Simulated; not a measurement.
# Zr (Im-3m) in the unnamed code: notebook

One crystal, Zr, is run at these levels: HSE06; tasks: single point, equation of state.

All numbers are computed with the unnamed code; they aren't measurements. Logs are shortened: lines on timing, memory, paths and dates and some standing lists are left out, and cuts for length are marked.

## Step 1: The crystal as given

It takes space group Im-3m (No. 229, cubic). The conventional cell has a = 3.620 Å, b = 3.620 Å, c = 3.620 Å, α = 90.00°, β = 90.00°, γ = 90.00°. Around Zr (site symmetry m-3m) lie 8 Zr at 3.14 Å.

This isn't the form of Zr at room conditions, which is hcp.

## Step 2: Single point, HSE06, 22.30 Å³/atom (volume scaled by 0.94)

input reads:

```
crystal:
  lattice:
    - [-1.7730508568, 1.7730508568, 1.7730508568]
    - [1.7730508568, -1.7730508568, 1.7730508568]
    - [1.7730508568, 1.7730508568, -1.7730508568]
  atoms:
    - { symbol: Zr, position: [0.0, 0.0, 0.0] }
hamiltonian:
  xc: hse06
  pseudopotentials: { kind: paw }
kpoints:
  mp_grid: { grid: [6, 6, 6] }
scf:
  occupations: { method: fermi_dirac, width: 0.05 }
output:
  forces: true
  stress: true
  eigenvalues: true
```

Potentials or basis: unnamed-code PAW.

Output:

```text
Warning: output.stress: scf.convergence.dr2_threshold = 1e-7 eV (the SCF's general default) is looser than the 1e-10 eV advised for a printed stress (1e-10 eV for each atom of the cell: 1). What an SCF threshold leaves in a stress goes as its square root, and in the free energy as the threshold itself, and one threshold admits the most on a small cell: of the crystals measured, under no hybrid functional and no lock of the moments, on runs that ended without the residual-converged pass, on stresses that held no estimate of that error, the worst erred by over 100 MPa in a component at 1e-7 eV an atom and by under 5 at 1e-10. Set scf.convergence.dr2_threshold to 1e-10 eV or tighter. The threshold is an SCF's pass mark: one that does not reach it within its budget of iterations ends unconverged, or closes short of it on a stop that the run arms, and scf.convergence.dr2_threshold's page says what that costs each kind of run
Warning: output.stress: scf.exx.energy_threshold = 1e-6 eV is looser than the 1e-8 eV advised for a stress under a hybrid functional (1e-8 eV for each atom of the cell: 1). Every SCF of the exchange loop can meet its threshold on dr2 while the loop round them stops early: no threshold on dr2 bounds what that leaves in the stress. Set scf.exx.energy_threshold to 1e-8 eV or tighter. The threshold is the loop's pass mark: a loop that does not reach it within its budget of cycles ends unconverged, and scf.exx.energy_threshold's page has the law
GPUs: using 1 of 1 available (devices: 1).
Engine: dft, x86_64-unknown-linux-gnu
Pseudopotentials: kind: paw
Pseudopotential: Zr, paw, valence charge 12, recommended cutoff 420 eV (normal), Zr.paw
Functional definition: HSE06
  parameter a = 0.25
  parameter omega = 0.11/bohr
  exchange = pbe_x - a*pbe_x_sr(omega) + a*exact_x_sr(omega)
  correlation = pbe_c
device memory: the entry about to start is reckoned to put 0.4 GiB on a device that reports 62.7 GiB free (of which the cap on the GPU budget leaves the run 18.0 GiB)
GPU FFT provider: cuFFT
GPU libraries: cuBLAS 13.8.2, cuFFT 12.4.0, cuSOLVER 12.3.4
Crystal: 1 atoms, lattice volume = 22.296 Å³
Basis set: ecut = 420 eV, 429 PW (Γ), exchange–correlation on 48×48×48 points (8 copies of the dense FFT grid, shifted against one another)
Bands: 10, of which v1, the nominal top of the filled ones, is band 6 counted from 1 (5 counted from 0)
Symmetry: 48 space group operations
Space group: Im-3m (ITA 229), of the structure as read, at distance tolerance 2.8e-5 Å
k-points: 16 of 216
Non-local potential: Zr, projectors of the file, l = 0: 3, l = 1: 2, l = 2: 2, l = 3: 2
PAW form: soft (Blöchl's): semilocal exchange-correlation on the pseudo side does not see the compensation charge
PAW frozen core: Zr, regenerated for the run's functional, and the local potential with it (the file was generated under x = pbe(κ = 0.804, μ = 0.2195149727645171), c = pbe(β = 0.06672455060314922))
PAW one-centre angular grid: Zr, 590 points (default); XC on 64 Gauss nodes
Initial density: superposition of atomic densities (neutral atoms: chi_scale 0, normalization atom), corrected by the library's trained network
Initial wavefunctions: pseudopotential atomic-orbital guess
GPU buffer pool allocated for 13824 grid points (all kernels)
GPU transforms: local potential and band sums: pruned to the plane-wave sphere, on 24×24×24
Functional: x = pbe(κ = 0.804, μ = 0.2195149727645171), c = pbe(β = 0.06672455060314922), warm-up for x = pbe(κ = 0.804, μ = 0.2195149727645171) + 0.25 (exact − pbe) at short range (hse, ω = 0.20786987370883472 Å⁻¹), c = pbe(β = 0.06672455060314922); HSE06 as pw.x's `hse` composes it (authors' and Libxc's form: `xc: wpbeh`)
SCF iter   1: F=—  HF=-4183.753341 eV  |F-HF|=—  |Δ(HF+E_count)|=         —  Δρ=2.94e-3  dr2=7.63e-4  ethr=1.77e-3  ⟨swp⟩=5.6  Hψ=613  notcnv=0
preconditioner: auto → none  [insulator: Δε(μ)=0.126 eV  Ē_g=5.124 eV  σ=0.050 eV  W_gap=0.56  n_scr=0 (ndim 8)  ℏωp=15.7 eV  f_vac=0.000  D(μ)=1.49/eV (n_scr^D=12)]
SCF iter   2: F=—  HF=-4183.753800 eV  |F-HF|=—  |Δ(HF+E_count)|=   4.59e-4  Δρ=1.42e-3  dr2=1.84e-4  ethr=6.36e-6  ⟨swp⟩=3.2  Hψ=406  notcnv=0
iter 3 solved again at ethr=5.68e-8 eV; its pass at ethr=1.54e-6 eV (dr2=6.82e-6 eV) is discarded
SCF iter   3: F=—  HF=-4183.753846 eV  |F-HF|=—  |Δ(HF+E_count)|=   4.65e-5  Δρ=1.83e-4  dr2=7.51e-6  ethr=5.68e-8  ⟨swp⟩=2.9  Hψ=546  notcnv=0
SCF iter   4: F=—  HF=-4183.753844 eV  |F-HF|=—  |Δ(HF+E_count)|=   2.46e-6  Δρ=6.57e-5  dr2=4.35e-7  ethr=5.68e-8  ⟨swp⟩=3.0  Hψ=320  notcnv=0
SCF iter   5: F=—  HF=-4183.753844 eV  |F-HF|=—  |Δ(HF+E_count)|=   3.57e-8  Δρ=2.54e-5  dr2=8.74e-8  ethr=3.63e-9  ⟨swp⟩=3.1  Hψ=305  notcnv=0
SCF iter   6: F=—  HF=-4183.753844 eV  |F-HF|=—  |Δ(HF+E_count)|=   2.79e-8  Δρ=6.64e-6  dr2=6.25e-9  ethr=7.28e-10  ⟨swp⟩=2.8  Hψ=283  notcnv=0
SCF iter   7: F=-4183.753844 eV  HF=-4183.753844 eV  |F-HF|=1.82e-11  |Δ(HF+E_count)|=   1.90e-9  Δρ=8.64e-7  dr2=6.12e-11  ethr=5.21e-11  ⟨swp⟩=2.9  Hψ=295  notcnv=0
SCF 1 converged in 7 iterations: F = -4183.753844 eV  dr2 = 6.12e-11
device memory: the entry about to start is reckoned to put 1.0 GiB on a device that reports 61.3 GiB free (of which the cap on the GPU budget leaves the run 18.0 GiB)
GPU FFT provider: cuFFT
GPU libraries: cuBLAS 13.8.2, cuFFT 12.4.0, cuSOLVER 12.3.4
Initial density: handed on by an earlier stage of this run
Initial wavefunctions: those handed on with the density
GPU buffer pool allocated for 13824 grid points (all kernels)
GPU transforms: local potential and band sums: pruned to the plane-wave sphere, on 24×24×24
Functional: x = pbe(κ = 0.804, μ = 0.2195149727645171) + 0.25 (exact − pbe) at short range (hse, ω = 0.20786987370883472 Å⁻¹), c = pbe(β = 0.06672455060314922); HSE06 as pw.x's `hse` composes it (authors' and Libxc's form: `xc: wpbeh`)
Exchange kernel: α = 0.2500, screened, ω = 0.2079 Å⁻¹, Wigner–Seitz truncation, v(0) = 1041.8420 eV·Å³, q-mesh 6×6×6, nearest image of the exchange supercell L = 18.43 Å, pair-density grid 12×12×12, without the augmentation charges, whose exchange is taken in its separable form by FFT convolution over the k-point mesh (sized by the pseudopotential files, 18×18×18 at the most), smooth part of the exact exchange by density-matrix convolution in up to 1.18 GiB of GPU memory as planned if the GPU has room (build and FFT work areas not counted)
Frozen-core exchange: fock
iter 1 solved again at ethr=1.23e-4 eV; its pass at ethr=1.00e-1 eV (dr2=1.47e-2 eV) is discarded
SCF iter   1: F=—  HF=-4185.820183 eV  |F-HF|=—  |Δ(HF+E_count)|=         —  Δρ=7.51e-3  dr2=1.92e-2  ethr=1.23e-4  ⟨swp⟩=3.8  Hψ=704  notcnv=0
preconditioner: auto → none  [insulator: Δε(μ)=0.158 eV  Ē_g=6.006 eV  σ=0.050 eV  W_gap=0.58  n_scr=0 (ndim 8)  ℏωp=15.7 eV  f_vac=0.000  D(μ)=0.93/eV (n_scr^D=12)]
SCF iter   2: F=—  HF=-4185.812263 eV  |F-HF|=—  |Δ(HF+E_count)|=   7.92e-3  Δρ=2.02e-3  dr2=2.18e-3  ethr=1.23e-4  ⟨swp⟩=3.0  Hψ=411  notcnv=0
SCF iter   3: F=—  HF=-4185.818542 eV  |F-HF|=—  |Δ(HF+E_count)|=   6.28e-3  Δρ=1.84e-3  dr2=7.56e-4  ethr=6.98e-6  ⟨swp⟩=3.1  Hψ=344  notcnv=0
SCF iter   4: F=—  HF=-4185.818314 eV  |F-HF|=—  |Δ(HF+E_count)|=   2.28e-4  Δρ=5.54e-4  dr2=9.18e-5  ethr=5.26e-6  ⟨swp⟩=2.8  Hψ=295  notcnv=0
SCF iter   5: F=—  HF=-4185.818564 eV  |F-HF|=—  |Δ(HF+E_count)|=   2.50e-4  Δρ=2.65e-4  dr2=1.58e-5  ethr=2.81e-7  ⟨swp⟩=3.1  Hψ=336  notcnv=0
SCF iter   6: F=-4185.818576 eV  HF=-4185.818577 eV  |F-HF|=4.40e-7  |Δ(HF+E_count)|=   1.25e-5  Δρ=6.22e-5  dr2=2.33e-6  ethr=9.50e-8  ⟨swp⟩=2.5  Hψ=279  notcnv=0
SCF 2 stopped early in 6 iterations: F = -4185.818576 eV  dr2 = 2.33e-6
hybrid outer 1: dexx = +8.425e-3 eV, tail = 7.11e-6 eV
GPU FFT provider: cuFFT
GPU libraries: cuBLAS 13.8.2, cuFFT 12.4.0, cuSOLVER 12.3.4
GPU buffer pool allocated for 13824 grid points (all kernels)
GPU transforms: local potential and band sums: pruned to the plane-wave sphere, on 24×24×24
Exchange kernel: α = 0.2500, screened, ω = 0.2079 Å⁻¹, Wigner–Seitz truncation, v(0) = 1041.8420 eV·Å³, q-mesh 6×6×6, nearest image of the exchange supercell L = 18.43 Å, pair-density grid 12×12×12, without the augmentation charges, whose exchange is taken in its separable form by FFT convolution over the k-point mesh (sized by the pseudopotential files, 18×18×18 at the most), smooth part of the exact exchange by density-matrix convolution in up to 1.18 GiB of GPU memory as planned if the GPU has room (build and FFT work areas not counted)
Frozen-core exchange: fock
SCF iter   1: F=—  HF=-4185.818530 eV  |F-HF|=—  |Δ(HF+E_count)|=         —  Δρ=3.76e-5  dr2=1.81e-7  ethr=2.96e-7  ⟨swp⟩=3.8  Hψ=414  notcnv=0
preconditioner: auto → none  [metal: Δε(μ)=0.108 eV  Ē_g=5.969 eV  σ=0.050 eV  W_gap=0.42  n_scr=0 (ndim 8)  ℏωp=15.7 eV  f_vac=0.000  D(μ)=1.10/eV (n_scr^D=12)]
SCF iter   2: F=—  HF=-4185.818530 eV  |F-HF|=—  |Δ(HF+E_count)|=   1.64e-8  Δρ=1.54e-5  dr2=2.49e-8  ethr=1.38e-9  ⟨swp⟩=3.2  Hψ=341  notcnv=0
SCF iter   3: F=-4185.818530 eV  HF=-4185.818530 eV  |F-HF|=7.51e-10  |Δ(HF+E_count)|=   6.23e-8  Δρ=3.07e-6  dr2=1.40e-9  ethr=6.62e-11  ⟨swp⟩=3.6  Hψ=486  notcnv=0
SCF 3 converged in 3 iterations: F = -4185.818530 eV  dr2 = 1.40e-9
  Residual-converged pass: ⟨swp⟩=2.9  Hψ=295  notcnv=0  max |occ|·‖R‖ = 2.3e-6 eV (tolerance 2.4e-6 eV)  dr2=1.44e-9  dr2_onsite=1.99e-10  max |Δocc| = 1.6e-12
hybrid outer 2: dexx = +9.056e-8 eV, tail = 5.03e-9 eV, Δε = 1.17e-3 eV (about 3.55e-5 eV left of the loop's levels)
hybrid SCF converged: 2 outer / 9 inner (+7 warm-up), last move |dexx| = 9.06e-8 eV, tail = 5.03e-9 eV
Stability not checked: this state was not tested for a lower state beside it, because the functional holds exact exchange (a hybrid, or Hartree-Fock), whose exchange loop this test does not read (fock_operator; see scf.lower_state_search)
Free energy (F): -4185.818530 eV
Frozen-core exchange: fock
Harris-Foulkes:  -4185.818530 eV  (|F-HF|=7.51e-10)
Internal energy: -4185.809366 eV  (E = F + TS)
E sigma→0 (E₀):  -4185.813948 eV
Entropy (-TS):   -0.009165 eV (-9.165 meV/atom)
Fermi energy:    14.493564 eV
--- Per-component energies (eV) ---
  E_band       = -109.156866
  E_kinetic    = 333.122773
  E_local      = -602.546300  (includes V_loc(G=0)·N_el)
  E_nonlocal   = 79.744095
  E_hartree    = 185.848813
  E_xc         = -129.836425
  E_vxc        = -152.132008  (∫ρ·V_xc dr)
  E_exx        = -30.906285  (= α·E_x^exact, valence–valence)
  E_paw        = -2956.838541  (= ΣΔE_a)
  E_vpaw       = -77.231320  (= ΣTr[D̂ρ^β])
  E_aug_tail   = 0.000024  (compensation charges beyond the density's cutoff)
  E_ewald      = -1064.003419
  E_core_change = -0.394099  (= ΣΔE_core)
  E_smearing   = -0.009165  (= −TS)
  E_closure    = -0.000000  (closes the sum)
  Σ components = -4185.818530   (vs F -4185.818530, Δ=0.00e0)
--- Forces (eV/Å), atoms counted from 1 ---
  atom   1  Zr     0.00000000    -0.00000000     0.00000000
  max |Σ_I F_I| component: 1.91e-30 eV/Å
--- Stress (GPa, compression-positive) ---
        1.506212      -0.000000      -0.000000
       -0.000000       1.506212      -0.000000
       -0.000000      -0.000000       1.506212
  P = ⅓ Tr σ = 1.5062 GPa (15.062 kbar)
--- Band table (eV; the first three rows and the last of 16) ---
  k-point 0: bands = ["-37.6235", "-13.6271", "-13.6271", "-13.6271", "8.0399", "16.1108", "16.1108", "16.1108", "18.8507", "18.8507"]
  k-point 1: bands = ["-37.5733", "-13.9588", "-13.7221", "-13.6298", "9.0922", "15.3950", "15.6000", "17.1104", "18.2312", "18.8401"]
  k-point 2: bands = ["-37.4712", "-14.5789", "-13.9061", "-13.6349", "10.8545", "14.2332", "14.9599", "18.6811", "19.1645", "19.7678"]
  k-point 15: bands = ["-37.2810", "-14.4428", "-14.4428", "-14.4428", "11.1689", "11.1689", "21.2218", "21.2218", "21.2218", "22.7466"]
```

Wall time 9.2 s (1 × NVIDIA H100 80GB HBM3 with 2 threads of AMD EPYC 7R13 (Zen 3), shared host); peak memory 1.4 GiB.

What came out:

- Free energy: -4185.8185 eV
- Pressure: 1.5 GPa
- Band gap on the k mesh: none (metal or under the smearing width)

Caveat: the k mesh is coarse (spacing up to 0.42 Å⁻¹), so the values aren't converged, least of all with exact exchange; the PAW data sets come from PBE, with cores solved anew for the run's functional, which leaves a small shift of forces and pressure; the thresholds are loose for stress.

## Step 3: Single point, HSE06, 22.77 Å³/atom (volume scaled by 0.96)

input reads:

```
crystal:
  lattice:
    - [-1.7855375418, 1.7855375418, 1.7855375418]
    - [1.7855375418, -1.7855375418, 1.7855375418]
    - [1.7855375418, 1.7855375418, -1.7855375418]
  atoms:
    - { symbol: Zr, position: [0.0, 0.0, 0.0] }
hamiltonian:
  xc: hse06
  pseudopotentials: { kind: paw }
kpoints:
  mp_grid: { grid: [6, 6, 6] }
scf:
  occupations: { method: fermi_dirac, width: 0.05 }
output:
  forces: true
  stress: true
  eigenvalues: true
  write_density: true
  write_potential: true
  elf: true
  volumetric_format: npy
```

Potentials or basis: unnamed-code PAW.

Wall time 8.7 s (1 × NVIDIA H100 80GB HBM3 with 2 threads of AMD EPYC 7R13 (Zen 3), shared host); peak memory 1.4 GiB.

Results (log left out):

```
Free energy            : -4185.8206 eV
Pressure               : -0.1 GPa
Band gap on the k mesh : none (metal or under the smearing width)
```

Caveat: the k mesh is coarse (spacing up to 0.41 Å⁻¹), so the values aren't converged, least of all with exact exchange; the PAW data sets come from PBE, with cores solved anew for the run's functional, which leaves a small shift of forces and pressure; the thresholds are loose for stress.

## Step 4: Single point, HSE06, 23.24 Å³/atom (volume scaled by 0.98)

input reads:

```
crystal:
  lattice:
    - [-1.797851983, 1.797851983, 1.797851983]
    - [1.797851983, -1.797851983, 1.797851983]
    - [1.797851983, 1.797851983, -1.797851983]
  atoms:
    - { symbol: Zr, position: [0.0, 0.0, 0.0] }
hamiltonian:
  xc: hse06
  pseudopotentials: { kind: paw }
kpoints:
  mp_grid: { grid: [6, 6, 6] }
scf:
  occupations: { method: fermi_dirac, width: 0.05 }
output:
  forces: true
  stress: true
  eigenvalues: true
```

Wall time 7.1 s (1 × NVIDIA H100 80GB HBM3 with 2 threads of AMD EPYC 7R13 (Zen 3), shared host); peak memory 1.4 GiB.

It converged, with:

* Free energy: -4185.8180 eV
* Pressure: -1.7 GPa
* Band gap on the k mesh: none (metal or under the smearing width)

Caveat: the k mesh is coarse (spacing up to 0.41 Å⁻¹), so the values aren't converged, least of all with exact exchange; the PAW data sets come from PBE, with cores solved anew for the run's functional, which leaves a small shift of forces and pressure; the thresholds are loose for stress.

## Step 5: Single point, HSE06, 23.72 Å³/atom

Edit input of step 4 so:

```diff
@@ -2,5 +2,5 @@
   lattice:
-    - [-1.797851983, 1.797851983, 1.797851983]
-    - [1.797851983, -1.797851983, 1.797851983]
-    - [1.797851983, 1.797851983, -1.797851983]
+    - [-1.81, 1.81, 1.81]
+    - [1.81, -1.81, 1.81]
+    - [1.81, 1.81, -1.81]
   atoms:
```

Run time: 7 s. Hardware: 1 × NVIDIA H100 80GB HBM3 with 2 threads of AMD EPYC 7R13 (Zen 3), shared host; peak memory 1.4 GiB.

It converged, with:

| Item | Value |
| --- | --- |
| Free energy | -4185.8107 eV |
| Pressure | -3.2 GPa |
| Band gap on the k mesh | none (metal or under the smearing width) |

Caveat: the k mesh is coarse (spacing up to 0.41 Å⁻¹), so the values aren't converged, least of all with exact exchange; the PAW data sets come from PBE, with cores solved anew for the run's functional, which leaves a small shift of forces and pressure; the thresholds are loose for stress.

## Step 6: Single point, HSE06, 24.19 Å³/atom (volume scaled by 1.02)

Edit input of step 5 so:

```diff
@@ -2,5 +2,5 @@
   lattice:
-    - [-1.81, 1.81, 1.81]
-    - [1.81, -1.81, 1.81]
-    - [1.81, 1.81, -1.81]
+    - [-1.8219871043, 1.8219871043, 1.8219871043]
+    - [1.8219871043, -1.8219871043, 1.8219871043]
+    - [1.8219871043, 1.8219871043, -1.8219871043]
   atoms:
@@ -18 +18,5 @@
   eigenvalues: true
+  write_density: true
+  write_potential: true
+  elf: true
+  volumetric_format: npy
```

Potentials or basis: unnamed-code PAW.

Wall time 18 s (1 × NVIDIA H100 80GB HBM3 with 2 threads of AMD EPYC 7R13 (Zen 3), shared host); peak memory 1.4 GiB.

It converged, with:

```
Free energy            : -4185.7990 eV
Pressure               : -4.6 GPa
Band gap on the k mesh : none (metal or under the smearing width)
```

Caveat: the k mesh is coarse (spacing up to 0.41 Å⁻¹), so the values aren't converged, least of all with exact exchange; the PAW data sets come from PBE, with cores solved anew for the run's functional, which leaves a small shift of forces and pressure; the thresholds are loose for stress.

## Step 7: Single point, HSE06, 24.67 Å³/atom (volume scaled by 1.04)

input reads:

```
crystal:
  lattice:
    - [-1.8338185209, 1.8338185209, 1.8338185209]
    - [1.8338185209, -1.8338185209, 1.8338185209]
    - [1.8338185209, 1.8338185209, -1.8338185209]
  atoms:
    - { symbol: Zr, position: [0.0, 0.0, 0.0] }
hamiltonian:
  xc: hse06
  pseudopotentials: { kind: paw }
kpoints:
  mp_grid: { grid: [6, 6, 6] }
scf:
  occupations: { method: fermi_dirac, width: 0.05 }
output:
  forces: true
  stress: true
  eigenvalues: true
```

Wall time 32 s (1 × NVIDIA H100 80GB HBM3 with 2 threads of AMD EPYC 7R13 (Zen 3), shared host); peak memory 1.4 GiB.

Results (log left out):

- Free energy: -4185.7835 eV
- Pressure: -5.8 GPa
- Band gap on the k mesh: none (metal or under the smearing width)

Caveat: the k mesh is coarse (spacing up to 0.40 Å⁻¹), so the values aren't converged, least of all with exact exchange; the PAW data sets come from PBE, with cores solved anew for the run's functional, which leaves a small shift of forces and pressure; the thresholds are loose for stress.

## Step 8: Single point, HSE06, 25.14 Å³/atom (volume scaled by 1.06)

Edit input of step 7 so:

```diff
@@ -2,5 +2,5 @@
   lattice:
-    - [-1.8338185209, 1.8338185209, 1.8338185209]
-    - [1.8338185209, -1.8338185209, 1.8338185209]
-    - [1.8338185209, 1.8338185209, -1.8338185209]
+    - [-1.8454992086, 1.8454992086, 1.8454992086]
+    - [1.8454992086, -1.8454992086, 1.8454992086]
+    - [1.8454992086, 1.8454992086, -1.8454992086]
   atoms:
```

Wall time 20 s (1 × NVIDIA H100 80GB HBM3 with 2 threads of AMD EPYC 7R13 (Zen 3), shared host); peak memory 1.4 GiB.

It converged, with:

```
Free energy            : -4185.7648 eV
Pressure               : -6.8 GPa
Band gap on the k mesh : none (metal or under the smearing width)
```

Caveat: the k mesh is coarse (spacing up to 0.40 Å⁻¹), so the values aren't converged, least of all with exact exchange; the PAW data sets come from PBE, with cores solved anew for the run's functional, which leaves a small shift of forces and pressure; the thresholds are loose for stress.

## Step 9: Equation of state, HSE06

Potentials or basis: unnamed-code PAW.

This step only gathers the single runs of the series.

Results:

```
Equilibrium volume                      : 22.74 Å³/atom
Bulk modulus                            : 81 GPa
Pressure derivative of the bulk modulus : 3.2 (rough: it moves with the points fitted)
```

Energy against volume, from the lowest point:
```tsv
volume (Å³/atom)	energy (meV/atom)
22.296	2.03
22.770	0.00
23.245	2.61
23.719	9.89
24.193	21.56
24.668	37.04
25.142	55.78
```

Caveat: the k mesh is coarse (spacing up to 0.41 Å⁻¹), so the values aren't converged, least of all with exact exchange; the PAW data sets were made with another functional, which shifts forces and pressure a little.
